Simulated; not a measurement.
**ZrO2, one structure, two calculations**

Cell: a structure deposited in the COD, ions relaxed with PBE at fixed cell.

```cif
data_ZrO2
_symmetry_space_group_name_H-M 'Pca2_1'
_symmetry_Int_Tables_number 29
_cell_length_a 5.2600
_cell_length_b 5.0680
_cell_length_c 5.0770
_cell_angle_alpha 90.000
_cell_angle_beta 90.000
_cell_angle_gamma 90.000
loop_
_atom_site_label
_atom_site_type_symbol
_atom_site_symmetry_multiplicity
_atom_site_Wyckoff_symbol
_atom_site_fract_x
_atom_site_fract_y
_atom_site_fract_z
Zr Zr 4 a 0.9690 0.7329 0.7535
O5 O 4 a 0.6315 0.9287 0.8894
O9 O 4 a 0.7672 0.4610 0.0011
```

One atom of each set is listed.

First run. All values are calculated (DFT, PBE, plane waves and PAW, scalar-relativistic, 420 eV cutoff, Γ-centred 6×6×6 k-points, Fermi–Dirac smearing 0.02 eV), not measured.

| site | V_zz (10²¹ V/m²) | η |
| --- | --- | --- |
| Zr | 4.42 | 0.82 |
| O5 | -2.53 | 0.65 |
| O9 | 2.09 | 0.23 |

Second run. The same atoms and settings, except that the functional is LDA.

Task: What does the second run give?

Result: 

| site | V_zz | η | change of V_zz |
| --- | --- | --- | --- |
| Zr | 4.50 | 0.82 | +0.08 |
| O5 | -2.31 | 0.82 | +0.22 |
| O9 | 2.11 | 0.20 | +0.02 |

The largest change of V_zz is on O5, from -2.53 to -2.31. In per cent, |V_zz| changes by +2 on Zr, -9 to +1 on O (all sites that start above 0.5). Where |V_zz| stays above 0.1, η moves most on O5, from 0.65 to 0.82.

Without spin–orbit coupling (the program notes it for Zr) the gradients can shift by some per cent, and by up to a factor of two, as the program warns.
For the first run: At this cell the PBE pressure is 6 GPa, so with PBE the cell would grow if it were relaxed.
For the second run: At this cell the LDA pressure is -7 GPa, so with LDA the cell would shrink if it were relaxed.

Cost: of two timed runs behind this (inputs of 12 atoms), the shorter took 4.9 s of wall time and the longer 15 s, on 4 threads of AMD EPYC 9R45 (Zen 5). Launch command: `dft run input.yaml --threads 4 --pin off --max-ram 8192MiB --backend cpu --events-out ev --progress --plain --runs-dir out`. The hosts were shared, so the times are rough. The program was a development build.
